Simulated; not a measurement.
Runs of the program on Al2Cu. It takes space group P4/mmm (No. 123, tetragonal). Conventional cell: a = 4.105 Å, b = 4.105 Å, c = 2.891 Å, α = 90.00°, β = 90.00°, γ = 90.00°. Cu (site symmetry 4/mmm) has 8 Al at 2.51 Å as nearest neighbours. Al (site symmetry mmm) has 4 Cu at 2.51 Å as nearest neighbours. The cell comes from a database or a generator and needn't be the stable form of this composition.

```csv
task,level,potentials or basis,cutoff (eV),basis error allowed,pressure (GPa),V0 of scaled cells (Å³/atom),B0 (GPa)
band structure,r2SCAN,"all-electron LAPW, scalar-relativistic",232,0.002 eV/atom,-2.1,-,-
band structure,PBEsol,"all-electron LAPW, non-relativistic",232,0.002 eV/atom,-1.1,-,-
equation of state,PBEsol,"all-electron LAPW, scalar-relativistic",-,0.001 eV/atom,-,15.83,98
band structure,PBEsol,"all-electron LAPW, scalar-relativistic",232,0.002 eV/atom,-2.4,-,-
single point,PBEsol,"all-electron LAPW, scalar-relativistic",253,0.001 eV/atom,-2.4,-,-
band structure,LDA,"all-electron LAPW, scalar-relativistic",233,0.002 eV/atom,(a),-,-
equation of state,r2SCAN,"all-electron LAPW, scalar-relativistic",-,0.002 eV/atom,-,15.89,102
band structure,PBEsol,all-electron PAW datasets made for the crystal,220,-,-2.4,-,-
band structure,PBEsol,"all-electron LAPW, inner shells corrected to Dirac's equation",232,0.002 eV/atom,-2.4,-,-
equation of state,LDA,"all-electron LAPW, scalar-relativistic",-,0.002 eV/atom,-,(c),(b)
```

Alike in all rows: no spin polarisation; cell as given; k mesh 7 × 7 × 9; smearing fermi-dirac 0.05 eV.

Problem. Estimate the missing entries.

Solution. (a) -5.1; (b) 104; (c) 15.36.

Caveats: the cell was scaled at fixed shape and fractional positions, which overstates the stiffness of a crystal with free parameters, most of all of layers and chains (some runs).

Not every run made on this cell is shown here.

Wall-clock times with 3 atoms in the input: LDA band structure, 8 s; PBEsol band structure (4 runs), 6.1 to 10 s each; r2SCAN band structure, 9.7 s; PBEsol single point, 11 s; LDA equation of state, 30 s; r2SCAN equation of state, 38 s; PBEsol equation of state, 71 s. They ran on 2 threads of various Arm Neoverse and Intel Xeon processors. This isn't a like-for-like benchmark. The hosts were shared, and the program was a development build.
